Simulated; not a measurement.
TiCl2: how the free axis answers a strain

TiCl2, P-3m1, a = 3.241 Å, c = 6.263 Å. The structure is a COD entry; whether it is the stable form wasn't checked. The program: PBE+D3(BJ), PAW, 420 eV, Γ-centred 15×15×8 mesh on 3 atoms, Gaussian smearing 0.10 eV; no spin polarisation. Series: biaxial strain in the a-b plane, c and atoms relaxed; x is the strain in per cent. y is the change of c in per cent of 6.263 Å.

| x (%) | y (%) |
| --- | --- |
| -3.0 | ? |
| -2.0 | 1.32 |
| -1.0 | 0.70 |
| 0.0 | 0.00 |
| 1.0 | -0.66 |
| 2.0 | -1.39 |
| 3.0 | -2.20 |

Fit y = c1 x + c2 x² to the other rows, say what c1 measures, and predict the missing y.

Least squares on the rows shown. y = −0.6852 x − 0.01339 x². With no stress along c, c1 = −2C13/C33 = -0.685. At x = -3.0 the fit asked for gives 1.94 %. The run gave 1.91 %, so the fit is 0.03 % too high, within twice the rms miss on the fitted rows (0.03 %).

Wall time of the runs with 3 atoms in the input, where recorded: PBE+D3(BJ) single point, 17 s; PBE+D3(BJ) cell relaxation (6 runs), 92 to 99 s each. They ran on one thread (processor not recorded). This isn't a like-for-like benchmark. The program was a development build.
